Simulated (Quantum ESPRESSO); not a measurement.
# NbC (Niobocarbide) (Fm-3m) in Quantum ESPRESSO: reference runs

How does NbC (Niobocarbide) come out in PBE? The cell is run as given and disturbed.

Program: Quantum ESPRESSO 7.5. These are calculated values, not measurements. Logs are shortened: lines on timing, memory, paths and dates and some standing lists are left out, and cuts for length are marked.

**1. The structure**

It takes space group Fm-3m (No. 225, cubic). The conventional cell has a = 4.469 Å, b = 4.469 Å, c = 4.469 Å, α = 90.00°, β = 90.00°, γ = 90.00°. Nb (site symmetry m-3m) is surrounded by 6 C at 2.23 Å. Around C (site symmetry m-3m) lie 6 Nb at 2.23 Å.

**2. Single point, PBE**

Contents of pw.in:

```
&CONTROL
  calculation = 'scf'
  prefix = 'pwscf'
  outdir = './tmp'
  pseudo_dir = './pseudo'
  tprnfor = .true.
  tstress = .true.
  disk_io = 'low'
/
&SYSTEM
  ibrav = 0
  nat = 2
  ntyp = 2
  ecutwfc = 55
  ecutrho = 440
  nbnd = 15
  occupations = 'smearing'
  smearing = 'fd'
  degauss = 0.00367493
/
&ELECTRONS
  conv_thr = 4d-10
  electron_maxstep = 120
  mixing_beta = 0.5
/
ATOMIC_SPECIES
Nb    92.9064 Nb.pbe-spn-kjpaw_psl.0.3.0.UPF
C     12.0110 C.pbe-n-kjpaw_psl.1.0.0.UPF
CELL_PARAMETERS angstrom
   0.0000000000    2.2345500000    2.2345500000
   2.2345500000    0.0000000000    2.2345500000
   2.2345500000    2.2345500000    0.0000000000
ATOMIC_POSITIONS crystal
Nb     0.0000000000    0.0000000000    0.0000000000
C      0.5000000000    0.5000000000    0.5000000000
K_POINTS automatic
10 10 10 0 0 0
```

Contents of pp_density.in:

```
&INPUTPP
  prefix = 'pwscf'
  outdir = './tmp'
  filplot = 'density.dat'
  plot_num = 0
/
&PLOT
  nfile = 1
  filepp(1) = 'density.dat'
  iflag = 3
  output_format = 6
  fileout = 'density.cube'
/
```

Contents of pp_potential.in:

```
&INPUTPP
  prefix = 'pwscf'
  outdir = './tmp'
  filplot = 'potential.dat'
  plot_num = 11
/
&PLOT
  nfile = 1
  filepp(1) = 'potential.dat'
  iflag = 3
  output_format = 6
  fileout = 'potential.cube'
/
```

Potentials or basis: SSSP 1.3 efficiency PBE.

Launch:

```sh
OMP_NUM_THREADS=1 pw.x -in pw.in > pw.out
OMP_NUM_THREADS=1 pp.x -in pp_density.in > pp_density.out
OMP_NUM_THREADS=1 pp.x -in pp_potential.in > pp_potential.out
```

pw.out:

```text
This program is part of the open-source Quantum ESPRESSO suite
     for quantum simulation of materials; please cite
         "P. Giannozzi et al., J. Phys.:Condens. Matter 21 395502 (2009);
         "P. Giannozzi et al., J. Phys.:Condens. Matter 29 465901 (2017);
         "P. Giannozzi et al., J. Chem. Phys. 152 154105 (2020);
     in publications or presentations arising from this work. More details at

     file Nb.pbe-spn-kjpaw_psl.0.3.0.UPF: wavefunction(s)  4S 4P renormalized
     file C.pbe-n-kjpaw_psl.1.0.0.UPF: wavefunction(s)  2S 2P renormalized
     Message from routine setup:
     using ibrav=0 with symmetry is DISCOURAGED, use correct ibrav instead

     Subspace diagonalization in iterative solution of the eigenvalue problem:
     a serial algorithm will be used

     G-vector sticks info
     --------------------
     sticks:   dense  smooth     PW     G-vecs:    dense   smooth      PW
     Sum        1069     547    163                23409     8363    1459

     Using Slab Decomposition

     bravais-lattice index     =            0
     lattice parameter (alat)  =       5.9718  a.u.
     unit-cell volume          =     150.5902 (a.u.)^3
     number of atoms/cell      =            2
     number of atomic types    =            2
     number of electrons       =        17.00
     number of Kohn-Sham states=           15
     kinetic-energy cutoff     =      55.0000  Ry
     charge density cutoff     =     440.0000  Ry
     scf convergence threshold =      4.0E-10
     mixing beta               =       0.5000
     number of iterations used =            8  plain     mixing
     Exchange-correlation= SLA  PW   PBX  PBC
                           (   1   4   3   4   0   0   0)

     celldm(1)=   5.971782  celldm(2)=   0.000000  celldm(3)=   0.000000
     celldm(4)=   0.000000  celldm(5)=   0.000000  celldm(6)=   0.000000

     crystal axes: (cart. coord. in units of alat)
               a(1) = (   0.000000   0.707107   0.707107 )
               a(2) = (   0.707107   0.000000   0.707107 )
               a(3) = (   0.707107   0.707107   0.000000 )

     reciprocal axes: (cart. coord. in units 2 pi/alat)
               b(1) = ( -0.707107  0.707107  0.707107 )
               b(2) = (  0.707107 -0.707107  0.707107 )
               b(3) = (  0.707107  0.707107 -0.707107 )

     PseudoPot. # 1 for Nb read from file:
     Nb.pbe-spn-kjpaw_psl.0.3.0.UPF
     Pseudo is Projector augmented-wave + core cor, Zval = 13.0
     Generated using "atomic" code by A. Dal Corso  v.5.0.99 svn rev. 10869
     Shape of augmentation charge: PSQ
     Using radial grid of 1227 points,  6 beta functions with:
                l(1) =   0
                l(2) =   0
                l(3) =   1
                l(4) =   1
                l(5) =   2
                l(6) =   2
     Q(r) pseudized with 0 coefficients

     PseudoPot. # 2 for C  read from file:
     C.pbe-n-kjpaw_psl.1.0.0.UPF
     Pseudo is Projector augmented-wave + core cor, Zval =  4.0
     Generated using "atomic" code by A. Dal Corso  v.5.1
     Shape of augmentation charge: PSQ
     Using radial grid of 1073 points,  4 beta functions with:
                l(1) =   0
                l(2) =   0
                l(3) =   1
                l(4) =   1
     Q(r) pseudized with 0 coefficients

     atomic species   valence    mass     pseudopotential
     Nb               13.00    92.90640     Nb( 1.00)
     C                 4.00    12.01100     C ( 1.00)

     48 Sym. Ops., with inversion, found

   Cartesian axes

     site n.     atom                  positions (alat units)
         1        Nb     tau(   1) = (   0.0000000   0.0000000   0.0000000  )
         2        C      tau(   2) = (   0.7071068   0.7071068   0.7071068  )

     number of k points=    47  Fermi-Dirac smearing, width (Ry)=  0.0037
                       cart. coord. in units 2pi/alat
        k(    1) = (   0.0000000   0.0000000   0.0000000), wk =   0.0020000
        k(    2) = (   0.0707107   0.0707107  -0.0707107), wk =   0.0160000
        k(    3) = (   0.1414214   0.1414214  -0.1414214), wk =   0.0160000
        k(    4) = (   0.2121320   0.2121320  -0.2121320), wk =   0.0160000
        k(    5) = (   0.2828427   0.2828427  -0.2828427), wk =   0.0160000
        k(    6) = (  -0.3535534  -0.3535534   0.3535534), wk =   0.0080000
[... 39 lines left out ...]
        k(   46) = (  -0.0707107  -0.3535534   0.6363961), wk =   0.0480000
        k(   47) = (  -0.7071068   0.2828427   0.0000000), wk =   0.0240000

     Dense  grid:    23409 G-vectors     FFT dimensions: (  40,  40,  40)

     Smooth grid:     8363 G-vectors     FFT dimensions: (  30,  30,  30)

     Check: negative core charge=   -0.000002

     Initial potential from superposition of free atoms

     starting charge      16.9978, renormalised to      17.0000
     Starting wfcs are   14 randomized atomic wfcs +    1 random wfcs
     Checking if some PAW data can be deallocated...

     Self-consistent Calculation

     iteration #  1     ecut=    55.00 Ry     beta= 0.50
     Davidson diagonalization with overlap
     ethr =  1.00E-02,  avg # of iterations =  4.4

     total energy              =    -352.38103738 Ry
     estimated scf accuracy    <       1.05725857 Ry

     iteration #  2     ecut=    55.00 Ry     beta= 0.50
     Davidson diagonalization with overlap
     ethr =  6.22E-03,  avg # of iterations =  2.0

     total energy              =    -352.66370884 Ry
     estimated scf accuracy    <       0.66908481 Ry

     iteration #  3     ecut=    55.00 Ry     beta= 0.50
     Davidson diagonalization with overlap
     ethr =  3.94E-03,  avg # of iterations =  1.1
[... 57 lines left out ...]
     total energy              =    -352.79107653 Ry
     estimated scf accuracy    <       0.00000001 Ry

     iteration # 12     ecut=    55.00 Ry     beta= 0.50
     Davidson diagonalization with overlap
     ethr =  6.69E-11,  avg # of iterations =  2.0

     total energy              =    -352.79107653 Ry
     estimated scf accuracy    <          1.3E-09 Ry

     iteration # 13     ecut=    55.00 Ry     beta= 0.50
     Davidson diagonalization with overlap
     ethr =  7.36E-12,  avg # of iterations =  2.5

     End of self-consistent calculation

          k = 0.0000 0.0000 0.0000 (  1037 PWs)   bands (ev):

   -36.8057 -12.5234 -12.5234 -12.5234   5.5121  17.6400  17.6400  17.6400
    18.7519  18.7519  18.7519  19.3045  19.3045  26.5908  29.0470

          k = 0.0707 0.0707-0.0707 (  1016 PWs)   bands (ev):

   -36.7955 -12.6087 -12.5313 -12.5313   5.7630  16.6711  17.0334  17.0334
    18.1387  18.1387  19.2469  21.0235  21.0235  27.0393  29.6411

          k = 0.1414 0.1414-0.1414 (  1031 PWs)   bands (ev):

   -36.7689 -12.8268 -12.5520 -12.5520   6.4595  15.0919  15.6956  15.6956
    18.7330  18.7330  19.8106  23.1851  23.1851  27.8923  30.9723

          k = 0.2121 0.2121-0.2121 (  1035 PWs)   bands (ev):

   -36.7358 -13.0865 -12.5774 -12.5774   7.4549  13.5051  14.6685  14.6685
    19.6834  19.6834  20.5269  25.3257  25.3257  27.7188  32.2129
[... 203 lines left out ...]
   -36.6719 -13.1316 -12.9365 -12.7554   7.7532  13.6330  14.5489  14.8767
    19.5624  21.1811  22.3026  23.5783  25.8110  30.4343  32.2106

          k =-0.0707-0.3536 0.6364 (  1040 PWs)   bands (ev):

   -36.6663 -13.0932 -12.9986 -12.7825   7.7709  13.7366  14.5532  14.7979
    20.3816  20.4032  22.2383  24.6233  24.6295  31.0489  32.1415

          k =-0.7071 0.2828 0.0000 (  1042 PWs)   bands (ev):

   -36.6629 -13.1078 -12.9689 -12.8254   7.5608  14.5223  14.5659  14.6717
    19.7247  21.1839  22.1909  23.7135  24.6929  31.4306  31.9596

     the Fermi energy is    18.8941 ev

!    total energy              =    -352.79107653 Ry
     total all-electron energy =     -7716.262151 Ry
     estimated scf accuracy    <          1.1E-10 Ry
     smearing contrib. (-TS)   =      -0.00020996 Ry
     internal energy E=F+TS    =    -352.79086657 Ry

     The total energy is F=E-TS. E is the sum of the following terms:
     one-electron contribution =      -5.48057256 Ry
     hartree contribution      =      14.79606327 Ry
     xc contribution           =     -33.58830406 Ry
     ewald contribution        =    -113.85304987 Ry
     one-center paw contrib.   =    -214.66500335 Ry

     convergence has been achieved in  13 iterations

     Forces acting on atoms (cartesian axes, Ry/au):

     atom    1 type  1   force =     0.00000000    0.00000000    0.00000000
     atom    2 type  2   force =     0.00000000    0.00000000    0.00000000

     Total force =     0.000000     Total SCF correction =     0.000000

     Computing stress (Cartesian axis) and pressure

          total   stress  (Ry/bohr**3)                   (kbar)     P=       33.49
   0.00022766   0.00000000   0.00000000           33.49        0.00        0.00
   0.00000000   0.00022766   0.00000000            0.00       33.49        0.00
   0.00000000   0.00000000   0.00022766            0.00        0.00       33.49

=------------------------------------------------------------------------------=
   JOB DONE.
=------------------------------------------------------------------------------=
```

pp_density.out:

```text
This program is part of the open-source Quantum ESPRESSO suite
     for quantum simulation of materials; please cite
         "P. Giannozzi et al., J. Phys.:Condens. Matter 21 395502 (2009);
         "P. Giannozzi et al., J. Phys.:Condens. Matter 29 465901 (2017);
         "P. Giannozzi et al., J. Chem. Phys. 152 154105 (2020);
     in publications or presentations arising from this work. More details at

     file Nb.pbe-spn-kjpaw_psl.0.3.0.UPF: wavefunction(s)  4S 4P renormalized
     file C.pbe-n-kjpaw_psl.1.0.0.UPF: wavefunction(s)  2S 2P renormalized

     IMPORTANT: XC functional enforced from input :
     Exchange-correlation= PBE
                           (   1   4   3   4   0   0   0)
     Any further DFT definition will be discarded
     Please, verify this is what you really want

     G-vector sticks info
     --------------------
     sticks:   dense  smooth     PW     G-vecs:    dense   smooth      PW
     Sum        1069     547    163                23409     8363    1459

     Using Slab Decomposition

     Check: negative core charge=   -0.000002

     Calling punch_plot, plot_num =   0
     Writing data to file  density.dat
     Reading data from file  density.dat

     Writing data to be plotted to file density.cube
     Plot Type: 3D                     Output format: Gaussian cube

=------------------------------------------------------------------------------=
   JOB DONE.
=------------------------------------------------------------------------------=
```

pp_potential.out:

```text
This program is part of the open-source Quantum ESPRESSO suite
     for quantum simulation of materials; please cite
         "P. Giannozzi et al., J. Phys.:Condens. Matter 21 395502 (2009);
         "P. Giannozzi et al., J. Phys.:Condens. Matter 29 465901 (2017);
         "P. Giannozzi et al., J. Chem. Phys. 152 154105 (2020);
     in publications or presentations arising from this work. More details at

     file Nb.pbe-spn-kjpaw_psl.0.3.0.UPF: wavefunction(s)  4S 4P renormalized
     file C.pbe-n-kjpaw_psl.1.0.0.UPF: wavefunction(s)  2S 2P renormalized

     IMPORTANT: XC functional enforced from input :
     Exchange-correlation= PBE
                           (   1   4   3   4   0   0   0)
     Any further DFT definition will be discarded
     Please, verify this is what you really want

     G-vector sticks info
     --------------------
     sticks:   dense  smooth     PW     G-vecs:    dense   smooth      PW
     Sum        1069     547    163                23409     8363    1459

     Using Slab Decomposition

     Check: negative core charge=   -0.000002

     Calling punch_plot, plot_num =  11
     Writing data to file  potential.dat
     Reading data from file  potential.dat

     Writing data to be plotted to file potential.cube
     Plot Type: 3D                     Output format: Gaussian cube

=------------------------------------------------------------------------------=
   JOB DONE.
=------------------------------------------------------------------------------=
```

Run time: 30 s. Hardware: 1 thread of AMD EPYC 7R43 (Zen 3), shared host; peak memory 0.15 GiB.

What came out:

```
Free energy            : -4799.9671 eV
Pressure               : 3.3 GPa
Band gap on the k mesh : none (metal or under the smearing width)
```

Levels at points of the mesh, in eV from the Fermi level:
```tsv
k point	band 6	band 7	band 8	band 9	band 10	band 11	band 12	band 13
(0.00, 0.00, 0.00)	-1.25	-1.25	-1.25	-0.14	-0.14	-0.14	0.41	0.41
(0.00, 0.00, -0.50)	-7.50	-5.07	-5.07	2.19	2.19	3.63	5.89	8.98
(0.00, -0.50, -0.50)	-4.12	-3.80	-1.24	-1.24	2.05	3.29	3.29	6.53
```

(Part 1 of 2 ends here.)
